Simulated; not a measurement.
## Troubleshooting: GdMg3

System: GdMg3, an experimental structure (space group Fm-3m); the cell holds 4 atoms. Source: COD entry 1523327; the sample's temperature and pressure aren't taken into account, and it need not be the stable phase.

These are results of DFT, PBE, PAW, plane waves, scalar-relativistic (development build ahead of 0.2.0), not measurements.

```yaml
crystal:
  lattice:
    - [0.0, 3.655, 3.655]
    - [3.655, 0.0, 3.655]
    - [3.655, 3.655, 0.0]
  atoms:
    - { symbol: Gd, position: [0.0, 0.0, 0.0] }
    - { symbol: Mg, position: [0.5, 0.5, 0.5] }
    - { symbol: Mg, position: [0.25, 0.25, 0.25] }
    - { symbol: Mg, position: [0.75, 0.75, 0.75] }
hamiltonian:
  xc: pbe
  pseudopotentials: { kind: paw }
basis:
  ecutwfc: 420
kpoints:
  mp_grid: { grid: [7, 7, 7] }
scf:
  occupations: { method: fermi_dirac, width: 0.05 }
  lower_state_search: "off"
  algorithm: density_mixing
  max_iter: 100
  mixing: { algorithm: anderson, ndim: 1, beta: 0.9, preconditioner: none }
output:
  forces: true
  stress: true
```

The starting density is a sum of atomic densities corrected by a trained network, so it is already close to self-consistency.

Spin is off, though the compound may be magnetic.

The run was started with:
```sh
dft run input.yaml --threads 2 --pin off --max-ram 5120MiB --backend cpu --events-out ev --progress --plain --runs-dir out
```

Time: 110 s on 2 threads of Intel(R) Xeon(R) 6975P-C (Granite Rapids) (shared host), peak memory 0.51 GiB.

```csv
iteration,Harris–Foulkes energy + 15097 (eV),density residual (eV)
1,0.4109,3.99e-02
2,-1.2514,6.59e+01
3,-445.2871,1.35e+03
4,-3158.9986,1.08e+04
5,-12078.9452,1.47e+04
6,-6911.9082,2.05e+04
10,-6569.3265,1.99e+04
19,-15752.2473,2.01e+04
28,-6670.4531,2.00e+04
37,-15745.1461,2.01e+04
46,-6691.0413,2.00e+04
55,-15746.1206,2.00e+04
64,-6707.3584,2.00e+04
73,-15756.2386,2.00e+04
82,-6695.8682,2.00e+04
91,-15749.7946,2.00e+04
96,-6627.4335,1.99e+04
97,-15753.1011,2.00e+04
98,-6710.2363,2.00e+04
99,-15752.8673,2.03e+04
100,-6914.1491,2.02e+04
```

The run ends with: did not converge after 100 iterations: dr2 = 2.02e4 (threshold 1.00e-7), under the density mixer `anderson` [...]

Problem. What is the cause, and what cures it?

Solution. The run falls into a cycle of 2 steps and the residual stays around 2e+04 eV: the energy estimate swings by 9000 eV, as each step overshoots and the next one undoes it. The setting at fault is “linear mixing, β 0.9, no preconditioner”: with the default settings (MSR1 mixing, preconditioner Kerker) the same cell converges in 14 iterations, with no gap on the k-mesh. The step is too long for the response of this metal; Kerker's filter doesn't cure it, so long-wavelength sloshing isn't the whole cause. Changes that cure it: a switch to direct minimisation allowed after 20 iterations, with a limit of 100 (30 iterations); mixing history raised to 8 (35 iterations). No help: β lowered to 0.225 (cycles, last residual 7e+02 eV); Kerker preconditioner added (cycles, last residual 1e+03 eV).
